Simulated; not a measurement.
# LaZn: pressure up to the limit of the methods, part 2 of 2

Aim: compress LaZn step by step, far beyond the usual range, and follow pressure and electronic structure. Methods of the runs shown: LAPW, norm-conserving and crystal datasets. Companion runs by PAW are cited. Its runs: the reference run (LAPW); volume scaled by 1 (norm-conserving); volume scaled by 0.65 (LAPW); volume scaled by 0.6 (LAPW); volume scaled by 0.45 (LAPW and crystal datasets).

DFT PBE; a database cell (COD). «Crystal datasets» are all-electron PAW datasets made for this crystal. Earlier steps stand in the parts before.

## Step 6: Volume scaled by 0.45, LAPW

Input file input.yaml:

```yaml
crystal:
  lattice:
    - [2.8736603715, 0.0, 0.0]
    - [0.0, 2.8736603715, 0.0]
    - [0.0, 0.0, 2.8736603715]
  atoms:
    - { symbol: La, position: [0.5, 0.5, 0.5] }
    - { symbol: Zn, position: [0.0, 0.0, 0.0] }
kpoints:
  mp_grid: { grid: [10, 10, 10] }
  band_path:
    path:
      - [0.0, 0.0, 0.0]
      - [0.0, 0.5, 0.0]
      - [0.5, 0.5, 0.0]
      - [0.0, 0.0, 0.0]
      - [0.5, 0.5, 0.5]
      - [0.0, 0.5, 0.0]
      - [0.5, 0.5, 0.5]
      - [0.5, 0.5, 0.0]
    npoints: 6
scf:
  occupations: { method: fermi_dirac, width: 0.05 }
hamiltonian:
  xc: pbe
  pseudopotentials: { kind: all_electron, lapw: { basis_error: 0.001 } }
output:
  forces: true
  stress: true
  eigenvalues: true
  populations: true
```

Launch:

```sh
$ dft run input.yaml --threads 1 --pin off --max-ram 2048MiB --backend cpu --events-out ev --progress --plain --runs-dir out
```

What it wrote:

```text
La: projections on atomic orbitals take those of the free atom 1s2 2s2 2p6 3s2 3p6 3d10 4s2 4p6 4d10 4f0 5s2 5p6 5d1 6s2, of charge +0.00 (hamiltonian.pseudopotentials.projection_atoms)
Zn: projections on atomic orbitals take those of the free atom 1s2 2s2 2p6 3s2 3p6 3d10 4s2, of charge +0.00 (hamiltonian.pseudopotentials.projection_atoms)
LAPW: plane waves up to 9.001 Å⁻¹, error target 1.0e-3 eV per atom; small_component_spin mean_spin; Zn in spheres of 1.251 Å, 20 of its electrons in bands, Dirac shells []; La in spheres of 1.238 Å, 29 of its electrons in bands, Dirac shells []
Engine: dft
Pseudopotentials: kind: all_electron
Pseudopotential: La, LAPW, valence charge 29, Koelling and Harmon's equation, gaussian nucleus
Pseudopotential: Zn, LAPW, valence charge 20, Koelling and Harmon's equation, gaussian nucleus
Functional definition: PBE
  parameter kappa = 0.804
  parameter beta = 0.06672455060314922
  exchange = pbe_x(kappa = kappa, mu = beta*pi^2/3)
  correlation = pbe_c(beta = beta)
Crystal: 2 atoms, lattice volume = 23.730 Å³
Basis set: ecut = 308.65788881719106 eV, 257 PW (Γ), exchange–correlation at level 2
Bands: 30, of which v1, the nominal top of the filled ones, is band 25 counted from 1 (24 counted from 0)
Symmetry: 48 space group operations
Space group: Pm-3m (ITA 221), of the structure as read, at distance tolerance 2.9e-5 Å
k-points: 56 of 1000
Non-local potential: La, projectors of the file, none
Non-local potential: Zn, projectors of the file, none
Initial density: superposition of atomic densities (chi_scale 0.1, normalization cell, long waves kept (reshape's long-wave potential 0.00 eV rms))
Initial wavefunctions: plane waves of lowest kinetic energy (no species holds an atomic orbital)
Functional: x = pbe(κ = 0.804, μ = 0.2195149727645171), c = pbe(β = 0.06672455060314922)
iter 1 solved again at ethr=1.22e-3 eV; its pass at ethr=1.00e-1 eV (dr2=5.96e-1 eV) is discarded
SCF iter   1: F=—  HF=-279974.267283 eV  |F-HF|=—  |Δ(HF+E_count)|=         —  Δρ=4.41e-2  dr2=5.97e-1  ethr=1.22e-3  ⟨swp⟩=2.2  Hψ=11015  notcnv=0
preconditioner: auto → none  [metal: Δε(μ)=0.089 eV  Ē_g=13.371 eV  σ=0.050 eV  W_gap=0.38  n_scr=6 (ndim 8)  ℏωp=36.6 eV  f_vac=0.000  D(μ)=1.39/eV (n_scr^D=18)  sad-step TF]
iter 2 solved again at ethr=5.61e-5 eV; its pass at ethr=1.22e-3 eV (dr2=2.75e-2 eV) is discarded
SCF iter   2: F=—  HF=-279974.111839 eV  |F-HF|=—  |Δ(HF+E_count)|=   1.55e-1  Δρ=1.14e-2  dr2=2.75e-2  ethr=5.61e-5  ⟨swp⟩=2.0  Hψ=9265  notcnv=0
SCF iter   3: F=—  HF=-279973.229712 eV  |F-HF|=—  |Δ(HF+E_count)|=   8.82e-1  Δρ=7.09e-3  dr2=7.92e-3  ethr=5.61e-5  ⟨swp⟩=3.0  Hψ=5753  notcnv=0
SCF iter   4: F=—  HF=-279973.210872 eV  |F-HF|=—  |Δ(HF+E_count)|=   1.88e-2  Δρ=2.82e-3  dr2=2.61e-3  ethr=1.62e-5  ⟨swp⟩=2.7  Hψ=5335  notcnv=0
SCF iter   5: F=—  HF=-279973.207794 eV  |F-HF|=—  |Δ(HF+E_count)|=   3.08e-3  Δρ=6.00e-4  dr2=6.79e-5  ethr=5.33e-6  ⟨swp⟩=2.5  Hψ=5063  notcnv=0
SCF iter   6: F=—  HF=-279973.207701 eV  |F-HF|=—  |Δ(HF+E_count)|=   9.26e-5  Δρ=2.06e-4  dr2=1.20e-5  ethr=1.39e-7  ⟨swp⟩=3.0  Hψ=5439  notcnv=0
SCF iter   7: F=—  HF=-279973.207680 eV  |F-HF|=—  |Δ(HF+E_count)|=   2.12e-5  Δρ=5.02e-5  dr2=7.14e-7  ethr=2.45e-8  ⟨swp⟩=2.4  Hψ=5055  notcnv=0
SCF iter   8: F=-279973.207679 eV  HF=-279973.207679 eV  |F-HF|=3.06e-8  |Δ(HF+E_count)|=   1.31e-6  Δρ=4.70e-6  dr2=4.83e-9  ethr=1.46e-9  ⟨swp⟩=2.8  Hψ=5120  notcnv=0
SCF 1 converged in 8 iterations: F = -279973.207679 eV  dr2 = 4.83e-9
NSCF: frozen V_eff on 43 k-points
SCF converged after 8 iterations
Free energy (F): -279973.207679 eV
Harris-Foulkes:  -279973.207679 eV  (|F-HF|=3.06e-8)
Internal energy: -279973.196408 eV  (E = F + TS)
E sigma→0 (E₀):  -279973.202043 eV
Entropy (-TS):   -0.011270 eV (-5.635 meV/atom)
Fermi energy:    32.613909 eV
--- Per-component energies (eV) ---
  E_band       = -2023.171282
  E_kinetic    = 296671.354770
  E_xc         = -7520.380897
  E_electrostatic = -569124.170281  (all electrons and nuclei)
  E_smearing   = -0.011270  (= −TS)
  E_closure    = 0.000000  (closes the sum)
  E_atoms      = -279975.271326  (free atoms, spherical and without spin; not in F)
  Σ components = -279973.207679   (vs F -279973.207679, Δ=0.00e0)
  Basis errors (estimates in eV, not in F): energy 3.4e-4 per atom: plane waves 3.1e-4 (1.6e-4 summed), levels above the bands 4.3e-33, relativity 5.2e-8, radial functions 3.3e-5, core shells 1.3e-9; eigenvalues (radial functions only) 1.2e-6; not estimated: angular momenta, meshes, grids; target (lapw.basis_error) 1.0e-3; muffin-tin radii Zn 1.251 Å, La 1.238 Å
--- Forces (eV/Å), atoms counted from 1 ---
  atom   1  La    -0.00000000    -0.00000000     0.00000000
  atom   2  Zn    -0.00000000     0.00000000     0.00000000
  max |Σ_I F_I| component: 9.60e-30 eV/Å
--- Stress (GPa, compression-positive) ---
      184.402048       0.000000       0.000000
        0.000000     184.402048       0.000000
        0.000000       0.000000     184.402048
  P = ⅓ Tr σ = 184.4020 GPa (1844.020 kbar)
--- Band table (eV; the first three rows and the last of 56) ---
  k-point 0: bands = ["-224.1281", "-157.7671", "-157.7671", "-157.7671", "-95.5072", "-61.8666", "-61.8666", "-61.8649", "-61.8649", "-61.8649", "-49.6762", "-49.6762", "-49.6762", "-0.8927", "18.1342", "18.1342", "18.1342", "22.1416", "22.1416", "23.3446", "23.3446", "23.3446", "26.6141", "31.0096", "31.0096", "35.7586", "35.7586", "35.7586", "36.3334", "36.3334"]
  k-point 1: bands = ["-224.1281", "-157.7671", "-157.7671", "-157.7671", "-95.5071", "-61.8666", "-61.8658", "-61.8651", "-61.8651", "-61.8649", "-49.6771", "-49.6762", "-49.6762", "-0.7992", "17.2225", "18.1578", "18.1578", "22.1792", "22.4233", "23.3472", "23.4096", "23.4096", "27.1480", "31.0147", "31.5572", "35.6678", "35.7842", "35.7842", "36.0976", "36.2651"]
  k-point 2: bands = ["-224.1281", "-157.7671", "-157.7671", "-157.7671", "-95.5070", "-61.8665", "-61.8655", "-61.8655", "-61.8649", "-61.8639", "-49.6792", "-49.6760", "-49.6760", "-0.5409", "15.4370", "18.2174", "18.2174", "22.2797", "22.8802", "23.3541", "23.6005", "23.6005", "28.0628", "31.0299", "33.2215", "35.3651", "35.4209", "35.6360", "35.6360", "36.1682"]
  k-point 55: bands = ["-224.1281", "-157.7672", "-157.7672", "-157.7672", "-95.5059", "-61.8681", "-61.8681", "-61.8681", "-61.8548", "-61.8548", "-49.6829", "-49.6829", "-49.6829", "2.3374", "14.2024", "14.2024", "14.2024", "23.8686", "23.8686", "24.3636", "24.3636", "24.3636", "26.6621", "26.6621", "26.6621", "30.6253", "36.5724", "36.5724", "36.5724", "37.2508"]
--- Löwdin populations: 2 sites ---
  site symbol       q [e]
     0     La     58.4345
     1     Zn     28.4136
  spilling = 0.001746 (of n_electrons = 87.000000)
```

It took 22 s on 1 thread of Arm Neoverse V1, shared host; peak memory 0.38 GiB.

Result: pressure 184.40 GPa; no gap.

At the corners of the path (eV, zero at the Fermi level):

```
point  band 22  band 23  band 24  band 25  band 26  band 27  band 28
    Γ    -9.27    -6.00    -1.60    -1.60     3.14     3.14     3.14
    X    -8.32    -2.33    -1.53    -0.71     0.99     0.99     2.09
    M    -8.77    -6.77     0.98     0.98     1.61     2.59     4.07
    Γ    -9.27    -6.00    -1.60    -1.60     3.14     3.14     3.14
    R    -8.25    -5.95    -5.95    -5.95    -1.99     3.96     3.96
    X    -8.32    -2.33    -1.53    -0.71     0.99     0.99     2.09
    R    -8.25    -5.95    -5.95    -5.95    -1.99     3.96     3.96
    M    -8.77    -6.77     0.98     0.98     1.61     2.59     4.07
```

## Step 7: Volume scaled by 0.45, crystal datasets

Input file input.yaml:

```yaml
crystal:
  lattice:
    - [2.8736603715, 0.0, 0.0]
    - [0.0, 2.8736603715, 0.0]
    - [0.0, 0.0, 2.8736603715]
  atoms:
    - { symbol: La, position: [0.5, 0.5, 0.5] }
    - { symbol: Zn, position: [0.0, 0.0, 0.0] }
kpoints:
  mp_grid: { grid: [10, 10, 10] }
scf:
  occupations: { method: fermi_dirac, width: 0.05 }
hamiltonian:
  xc: pbe
  pseudopotentials: { kind: all_electron, datasets: crystal }
output:
  forces: true
  stress: true
  eigenvalues: true
  efg: { contact_densities: true }
```

Launch:

```sh
$ dft run input.yaml --threads 1 --pin off --max-ram 2048MiB --backend cpu --events-out ev --progress --plain --runs-dir out
```

What it wrote, cut to the lines that bear on the results:

```text
[...]
band count auto-derived: 24 (N_el = 23.0; filled up to band 12; 16 by the electrons, moments and atoms)
La: output.efg is read without spin–orbit coupling, which moves field gradients at and beside such atoms by some per cent and up to a factor of two; PAW files take it under magnetization.noncollinear and magnetization.spin_orbit
[...]
[... 1 set-up line as earlier in the session ...]
Pseudopotential: La, paw, valence charge 21, recommended cutoff 500 eV (normal), Koelling and Harmon's equation, gaussian nucleus
Pseudopotential: Zn, paw, valence charge 20, recommended cutoff 500 eV (normal), Koelling and Harmon's equation, gaussian nucleus
[... 1 set-up line as earlier in the session ...]
[...]
Crystal: 2 atoms, lattice volume = 23.730 Å³
Basis set: ecut = 500 eV, 619 PW (Γ), exchange–correlation on 48×48×48 points (8 copies of the dense FFT grid, shifted against one another)
[...]
--- Forces (eV/Å), atoms counted from 1 ---
  atom   1  La     0.00000000    -0.00000000     0.00000000
  atom   2  Zn    -0.00000000    -0.00000000     0.00000000
[...]
--- Stress (GPa, compression-positive) ---
      184.399431       0.000000       0.000000
        0.000000     184.399431       0.000000
        0.000000       0.000000     184.399431
  P = ⅓ Tr σ = 184.3994 GPa (1843.994 kbar)
  It holds what live shells' own plane waves past their cutoff add
--- PAW observables at the nuclei: V_zz in 10²¹ V/m², potentials from the cell's mean, atoms counted from 1 ---
  atom   1  La V_zz =    +0.000000   η = 0.0000   by run symmetry: forbidden
            electrostatic potential = -9897.538043 V   contact ρ = 2246669.638985 e/Å³
  atom   2  Zn V_zz =    +0.000000   η = 0.0000   by run symmetry: forbidden
            electrostatic potential = -3964.238890 V   contact ρ = 166733.333696 e/Å³
--- Band table (eV; the first three rows and the last of 56) ---
[... band rows left out ...]
[...]
```

Wall time 17 s (1 thread of Arm Neoverse V1, shared host); peak memory 0.67 GiB.

In short: pressure 184.40 GPa; no gap.

## Step 8: All runs together

The PAW rows are taken from companion runs at the same settings.

| method | volume over the first | volume (Å³/atom) | pressure (GPa) | SCF cycles, all passes |
| --- | --- | --- | --- | --- |
| LAPW | 1 | 26.367 | 0.55 | 10 |
| LAPW | 0.65 | 17.139 | 48.79 | 10 |
| LAPW | 0.6 | 15.820 | 67.24 | 10 |
| LAPW | 0.45 | 11.865 | 184.40 | 8 |
| PAW | 1 | 26.367 | 0.53 | 6 |
| PAW | 0.65 | 17.139 | 48.75 | 6 |
| PAW | 0.6 | 15.820 | 67.22 | 6 |
| PAW | 0.45 | 11.865 | 184.75 | 7 |
| crystal datasets | 0.45 | 11.865 | 184.40 | 11 |
| norm-conserving | 1 | 26.367 | 0.52 | 8 |

## Step 9: What came out

The summary covers parts 1 to 2.

| quantity | value |
| --- | --- |
| LAPW pressure at 0.45 of the volume | 184.4 GPa |
| PAW pressure at 0.45 of the volume | 184.7 GPa |
| crystal datasets pressure at 0.45 of the volume | 184.4 GPa |
| fitted bulk modulus at zero pressure (LAPW) | 46 GPa |
| its pressure derivative | 3.94 |

What this shows: By LAPW the pressure climbs to 184 GPa at 0.45 of the first volume. One third-order Birch-Murnaghan curve follows these points (B₀ = 46 GPa, B′ = 3.94, misfit at most 0.12 GPa). A fit over so wide a range leans to the high pressures, so B₀ can be off by several per cent. Where LAPW's pressure is over 3 GPa, PAW's departs from it by at most 0.2 %, at 0.45 of the volume. The ions are at rest, and the electrons smeared by 0.05 eV. Spin-orbit coupling is left out, though the cell holds La; in elements this heavy it can shift bands and gaps by tenths of an eV.
